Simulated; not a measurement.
Runs of the program on HfTe2. Symmetry: P-3m1, No. 164, trigonal system. The conventional cell has a = 3.992 Å, b = 3.992 Å, c = 7.032 Å, α = 90.00°, β = 90.00°, γ = 120.00°. Hf (site symmetry -3m) has 6 Te at 2.89 Å as nearest neighbours. Around Te (site symmetry 3m) lie 3 Hf at 2.89 Å. The cell is a database's computed one.

| task | level | potentials or basis | U | k mesh | cutoff (eV) | points for each segment of the path | hubbard projectors | double counting | mesh quality | gap on the mesh (eV) | pressure (GPa) | V0 of scaled cells (Å³/atom) | B0 (GPa) | largest force (eV/Å) |
| --- | --- | --- | --- | --- | --- | --- | --- | --- | --- | --- | --- | --- | --- | --- |
| band structure | PBEsol | built-in PAW | - | 8 × 8 × 4 | 420 | 14 | - | - | not flagged | none | (a) | - | - | (b) |
| band structure | LDA+U | built-in PAW | Hf d U = 3.5 eV | 8 × 8 × 4 | 420 | 14 | ortho-atomic (the default) | fll (the default) | not flagged | 0.16 | -0.6 | - | - | - |
| equation of state | BLYP+D4 | built-in PAW | - | 8 × 8 × 4 | 420 | - | - | - | not flagged | - | - | 32.59 | 59 | - |
| band structure | PBE | built-in PAW earlier set | - | 8 × 8 × 4 | 620 | 14 | - | - | not flagged | none | 0.7 | - | - | 0.23 |
| single point | PBE | built-in PAW | - | 5 × 5 × 2 | 420 | - | - | - | coarse | none | 0.6 | - | - | 0.25 |
| band structure | PBE | PseudoDojo stringent (PBE files) | - | 8 × 8 × 4 | 1796 | 14 | - | - | not flagged | none | 0.7 | - | - | 0.22 |
| equation of state | RPBE | built-in PAW | - | 8 × 8 × 4 | 420 | - | - | - | not flagged | - | - | 33.74 | 53 | - |

Alike in all rows: no spin polarisation; cell as given; smearing fermi-dirac 0.05 eV.

**Question.** Fill in the values left out.

**Answer.** (a) -2.0; (b) 0.01.

Caveats: some runs use coarse meshes; this functional lacks dispersion, which binds the layers, so the pressure and a relaxed spacing across them are unreliable (some runs); spin-orbit coupling is left out, which moves the levels of the heavy elements (some runs); the PAW data sets come from PBE, with cores solved anew for the run's functional, which leaves a small shift of forces and pressure (some runs); the potentials were made for another functional, which shifts forces and pressure (some runs); the cell was scaled at fixed shape and fractional positions, which overstates the stiffness of a crystal with free parameters, most of all of layers and chains (some runs); the U is typed as a test and isn't derived for this compound (some runs).

A k mesh can miss the band edges, and the runs leave out spin-orbit coupling on Hf, Te.

A gap of «none» marks a metal or a gap under the smearing width.

The runs don't all hold the same shells in valence.

Wall times with 3 atoms in the input: PBE single point, 1.3 s; PBEsol band structure, 6.6 s; LDA+U band structure, 11 s; RPBE equation of state, 20 s; BLYP+D4 equation of state, 20 s; PBE band structure (2 runs), 17 to 64 s each. They ran on 2 threads of Intel Xeon at 2.8 GHz (Skylake/Cascade Lake). Launch command of the longest: `dft run input.yaml --threads 2 --pin off --max-ram 5120MiB --backend cpu --events-out ev --progress --plain --runs-dir out`. The times give a sense of scale, and aren't a controlled comparison. The hosts were shared with other jobs. The program was a development build.
